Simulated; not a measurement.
# ZnNi at 6 GPa (stress–strain coefficients): relaxed-ion elastic tensor

Level of theory: DFT PBEsol, scalar-relativistic, plane waves, PAW. Plane waves to 420 eV; Γ-centred k mesh 14×14×14; Fermi-Dirac smearing of 0.15 eV. No spin polarisation.

The cell, relaxed at 6 GPa:
```yaml
crystal:
  lattice:
    - [2.81230, 0.00000, 0.00000]
    - [0.00000, 2.81230, 0.00000]
    - [0.00000, 0.00000, 2.81230]
  atoms:
    - { symbol: Zn, position: [0.50000, 0.50000, 0.50000] }
    - { symbol: Ni, position: [0.00000, 0.00000, 0.00000] }
```

In a metal, frequencies and elastic constants depend on the k mesh and the smearing, soft modes and shear constants most. Spin polarisation was left out, and a magnetic state may lie lower. Other phases may be more stable at this pressure.

Question: Give the relaxed-ion elastic constants (GPa, Voigt order xx yy zz yz xz xy, on the axes of the cell above).

Answer:
```
192.7 203.0 203.0   0.0   0.0   0.0
203.0 192.7 203.0   0.0   0.0   0.0
203.0 203.0 192.7   0.0   0.0   0.0
  0.0   0.0   0.0 137.9   0.0   0.0
  0.0   0.0   0.0   0.0 137.9   0.0
  0.0   0.0   0.0   0.0   0.0 137.9
```

Question: Is the crystal stable against homogeneous strain?

Answer: Too close to call: the least eigenvalue is -10.3 GPa, within what the k mesh leaves open in a metal.

Cost: 1 run of about 1 core-minutes, on Arm Neoverse V2 (shared hosts).